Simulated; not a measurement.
AlAs: do energies and stresses tell the same story?

These are results of DFT PBE, scalar-relativistic, plane waves, PAW, not measurements.

Cutoff 420 eV; k points 9×9×4 on the computed 4-atom cell (Γ-centred); Gaussian smearing, width 0.02 eV; no spin polarisation.

Relaxed cell: P6_3mc, a = 4.042 Å, b = 4.042 Å, c = 6.641 Å, α = 90.00°, β = 90.00°, γ = 120.00°, 4 atoms in the primitive cell. This wurtzite form isn't the usual stable structure of the compound.

Energies at zero smearing and pressures from the stress tensor, at volumes with shape and atoms relaxed:
```
V (Å³/atom) E − E(first) (meV/atom) P (GPa)
     20.669                     0.00    11.29
     21.373                   -41.72     7.77
     22.078                   -69.11     4.77
     22.782                   -84.28     2.20
     23.487                   -89.04     0.02
     24.192                   -84.90    -1.85
     24.896                   -73.20    -3.43
     25.836                   -47.76    -5.18
```

Check P = −dE/dV between neighbouring volumes, and get the bulk modulus from the pressures alone.

With 1 eV/Å³ = 160.2 GPa:
```csv
middle V (Å³/atom),−ΔE/ΔV (GPa),mean P (GPa)
21.021,9.486,9.533
21.726,6.229,6.269
22.430,3.449,3.485
23.135,1.081,1.111
23.839,-0.940,-0.915
24.544,-2.661,-2.640
25.366,-4.339,-4.307
```

The two differ by 0.05 GPa at most. The mean of two end pressures misses the average over a step by about ΔV² P″/12, up to 0.05 GPa here; with that taken off 0.00 GPa remains. Around V = 23.487 Å³/atom, the two neighbours give B = −V ΔP/ΔV = 23.487 × 4.05 / 1.409 = 67.5 GPa, against B0 = 67.0 GPa from the Birch–Murnaghan fit of the energies.

Wall-clock times with 4 atoms in the input, where recorded: PBE fixed-volume relaxation (7 runs), 10 to 18 s each; PBE cell relaxation, 24 s; PBE single point, 60 s. They ran on one thread of Arm Neoverse V2. Launch command: `dft run input.yaml --threads 1 --pin off --max-ram 2560MiB --backend cpu --events-out ev --progress --plain --runs-dir out`. This isn't a like-for-like benchmark. The hosts were shared, and the program was a development build.
